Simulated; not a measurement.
YIn$_{3}$: frozen-core PAW against all-electron methods

```
Y In
1.0
     4.60000    0.00000    0.00000
     0.00000    4.60000    0.00000
     0.00000    0.00000    4.60000
Y In
1 3
Direct
  0.00000 0.00000 0.00000
  0.00000 0.50000 0.50000
  0.50000 0.00000 0.50000
  0.50000 0.50000 0.00000
```

Atom numbers follow the list: Y1, In2, In3, In4.

The cell is COD entry 1539399, as deposited and not checked against the literature; nothing was relaxed.

Spin–orbit coupling is left out, though it moves levels of the heavy atoms by tenths of an eV or more.

All numbers are computed: DFT, PBE, PAW with the program's default frozen-core files, scalar-relativistic; DFT, PBE, all-electron LAPW, scalar-relativistic.

For PAW: a Γ-centred 8×8×8 k mesh, Fermi–Dirac smearing of 0.08 eV, cutoff 420 eV, no spin polarisation. LAPW targets a basis error of 1 meV/atom. The runs share mesh, smearing and spin set-up. Plane-wave (PAW) pressures include the program's estimate of the Pulay term.

Stress and pressure are positive in compression.

Levels count from the Fermi level.

PAW results:

| quantity | PAW |
| --- | --- |
| pressure (GPa) | 2.09 |
| highest filled level at M (eV) | -0.385 |
| lowest empty level at M (eV) | 1.239 |
| highest filled level at X (eV) | -1.028 |
| lowest empty level at X (eV) | 1.436 |

**Question.** What does all-electron LAPW give for the same quantities?

**Answer.** 
| quantity | LAPW |
| --- | --- |
| pressure (GPa) | 2.09 |
| highest filled level at M (eV) | -0.385 |
| lowest empty level at M (eV) | 1.240 |
| highest filled level at X (eV) | -1.028 |
| lowest empty level at X (eV) | 1.436 |

Time and hardware: of two timed runs behind this (inputs of 4 atoms), the shorter needed 20 s of wall time and the longer 54 s, on one thread of Arm Neoverse V2. Launch command: `dft run input.yaml --threads 1 --pin off --max-ram 4096MiB --backend cpu --events-out ev --progress --plain --runs-dir out`. The hosts were shared, and the program was a development build.
